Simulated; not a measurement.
## MgF2 (P4_2/mnm)

These are results of an electronic-structure code, DFT r2SCAN, scalar-relativistic, plane waves, PAW, not measurements.

Plane waves to 500 eV, a k mesh through Γ of 6×6×8 on the computed 6-atom cell and Gaussian smearing (0.02 eV); no spin polarisation.

The structure is relaxed at this level of theory with its symmetry kept.

The structure is tetragonal, space group P4_2/mnm (No. 136). The conventional cell has a = 4.622 Å, b = 4.622 Å, c = 3.046 Å, α = 90.00°, β = 90.00°, γ = 90.00°. Mg (site symmetry mmm) has 6 F at 1.98 to 1.99 Å as nearest neighbours. Around F (site symmetry m2m) lie 3 Mg at 1.98 to 1.99 Å.

```json
{"Volume per atom": "73.2 bohr³", "Formation energy from the elements' standard states (uncorrected)": "-3.836 eV/atom", "Generalised Kohn–Sham band gap": "8.07 eV, direct at Γ", "Löwdin character of the top 1 eV of the valence band": "F 2p 99 %", "Löwdin character of the lowest 1 eV of the conduction band": "Mg 3s 75 %, F 2s 20 %", "Electron masses at the edge by Cartesian direction of the standard setting (m_e; degenerate bands sorted by energy; no spin-orbit coupling)": "x: 0.54; y: 0.54; z: 0.50", "Hole masses at the edge by Cartesian direction of the standard setting (m_e; degenerate bands sorted by energy; no spin-orbit coupling)": "x: 2.8; y: 2.8; z: 3.3", "Bulk modulus": "104 GPa", "Its pressure derivative": "4.5", "Bader charges (e)": "Mg (2 in the cell) 1.80, F (4 in the cell) -0.90"}
```

Cost: 8 runs of about 5.9 core-minutes in all, on Arm Neoverse V1 (shared hosts).